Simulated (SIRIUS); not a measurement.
# ScAs in SIRIUS: convergence with density cutoff

Input of the first run (density cutoff 2666.7 eV); the others differ in this setting and in those tied to it:

Contents of sirius.json:

```json
{
  "control": {
    "processing_unit": "cpu",
    "verbosity": 2,
    "num_bands_to_print": 15,
    "print_forces": true,
    "print_stress": true
  },
  "parameters": {
    "electronic_structure_method": "pseudopotential",
    "xc_functionals": ["XC_LDA_X", "XC_LDA_C_PW"],
    "gk_cutoff": 6.4,
    "pw_cutoff": 14.0,
    "ngridk": [6, 6, 6],
    "shiftk": [0, 0, 0],
    "smearing": "gaussian",
    "smearing_width": 0.0018374661,
    "num_bands": 15,
    "num_mag_dims": 0,
    "num_dft_iter": 100,
    "energy_tol": 1e-08,
    "density_tol": 1e-06
  },
  "iterative_solver": {
    "type": "davidson",
    "min_tolerance": 1e-10
  },
  "mixer": {
    "type": "anderson",
    "beta": 0.7,
    "max_history": 8
  },
  "settings": {
    "tol_ne": 1e-10
  },
  "unit_cell": {
    "lattice_vectors": [
      [0.0, 5.162731772478, 5.162731772478],
      [5.162731772478, 0.0, 5.162731772478],
      [5.162731772478, 5.162731772478, 0.0]
    ],
    "atom_coordinate_units": "lattice",
    "atom_types": ["As", "Sc"],
    "atom_files": {
      "As": "As.json",
      "Sc": "Sc.json"
    },
    "atoms": {
      "As": [
        [0.487423, 0.502386, 0.501384]
      ],
      "Sc": [
        [0.0164, -0.008186, -0.007585]
      ]
    }
  }
}
```

Potentials or basis: GBRV 1.5 LDA (ultrasoft).

The run is started by

```console
$ upf_to_json as_lda_v1.uspp.F.UPF
$ upf_to_json sc_lda_v1.uspp.F.UPF
$ OMP_NUM_THREADS=1 sirius.scf --input=sirius.json --output=out.json --task=0
```

The cell isn't the ideal one: atoms moved at random, drawn with an rms of 0.05 Å.

Hardware: 1 thread of Arm Neoverse V1, on a shared host.

```csv
density cutoff,"energy less the tightest run, at zero smearing (meV/atom)",SCF cycles,CPU time (s),peak memory (GiB)
2666.7 eV,-0.17,27,80,0.43
3483.1 eV,-0.05,27,81,0.46
4408.2 eV,0.01,27,82,0.5
5442.3 eV,0.01,27,83,0.55
7197.4 eV,0.00,27,86,0.66
9197.4 eV,0.00,27,90,0.78
12245.1 eV,0.00,27,95,0.99
```

Against the tightest run, the energy stays within 1 meV/atom from 2666.7 eV on. The tightest run that finished is the yardstick and may itself not be fully converged.
